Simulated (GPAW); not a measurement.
Runs of GPAW 26.7.0 on Ru. It takes space group P6_3/mmc (No. 194, hexagonal). Conventional cell: a = 2.706 Å, b = 2.706 Å, c = 4.282 Å, α = 90.00°, β = 90.00°, γ = 120.00°. Ru (site symmetry -6m2) is surrounded by 12 Ru at 2.65 to 2.71 Å. 

```csv
task,level,potentials or basis,spin,U,cell,optimizer,fmax,max steps,target pressure,band path,gap on the mesh (eV),pressure (GPa),relaxed volume (Å³/atom)
relaxation of cell and atoms,SOGGA,"PAW data sets generated in the run's folder for this functional, pw",off,-,relaxed,LBFGS,0.02 eV/Å,60,-,-,none,0.1,13.25
relaxation of cell and atoms,BP86,"PAW data sets generated in the run's folder for this functional, pw",off,-,relaxed to -2 GPa,BFGS,0.05 eV/Å,60,-2 GPa,-,none,-1.9,-
band structure,r2SCAN+U,"GPAW PAW data sets (gpaw-data 1.2.1), pw",off,Ru d U = 6.2 eV,as given,-,-,-,-,"GMKGALHA,LM,KH",-,-16.0,-
relaxation of cell and atoms,RPBE+D3,"the program's PAW data sets (release 1.2.1) made for this functional, pw",off,-,relaxed,BFGS,0.01 eV/Å,100,-,-,none,0.0,(a)
band structure,PW91,"PAW data sets generated in the run's folder for this functional, pw","SOC, no magnetisation",-,as given,-,-,-,-,"GMKGALHA,LM,KH",-,3.5,-
relaxation of cell and atoms,revPBE+D4,"the program's PAW data sets (release 1.2.1) made for this functional, pw",off,-,relaxed to 5 GPa,FIRE,0.05 eV/Å,100,5 GPa,-,none,5.3,-
relaxation of cell and atoms,PBEsol+D3,"PAW data sets generated in the run's folder for this functional, pw",off,-,relaxed to 1 GPa,FIRE,0.02 eV/Å,40,1 GPa,-,none,1.1,-
```

Alike in all rows: k mesh 8 × 8 × 5; cutoff (eV) 600; smearing fermi-dirac 0.05 eV.

Problem. Estimate the missing entries.

Solution. (a) 13.46.

Caveats: the real-space grid changes only in steps as the cell moves (some runs); pairwise dispersion overbinds metals, which lowers pressure and volume (some runs); the PAW data sets were made with another functional, which shifts forces and pressure a little (some runs); U without spin polarisation on a metal has little footing (some runs); the U is typed as a test and isn't derived for this compound (some runs); spin-orbit coupling was added after a scalar SCF, so levels and gaps hold it while energy, forces, pressure and moments don't (some runs); this program's spin-orbit splittings come out too wide for heavy elements (some runs).

A k mesh can miss the band edges, and rows without SOC leave out spin-orbit coupling on Ru.

A gap of «none» marks a metal or a gap under the smearing width.

Wall-clock times with 2 atoms in the input: PW91 band structure, 36 s; RPBE+D3 cell relaxation, 51 s; BP86 cell relaxation, 54 s; SOGGA cell relaxation, 56 s; revPBE+D4 cell relaxation, 78 s; PBEsol+D3 cell relaxation, 87 s; r2SCAN+U band structure, 1.7 min. They ran on one thread of Arm Neoverse V1. Each time covers all that its run computed. The hosts were shared, so the times are rough.
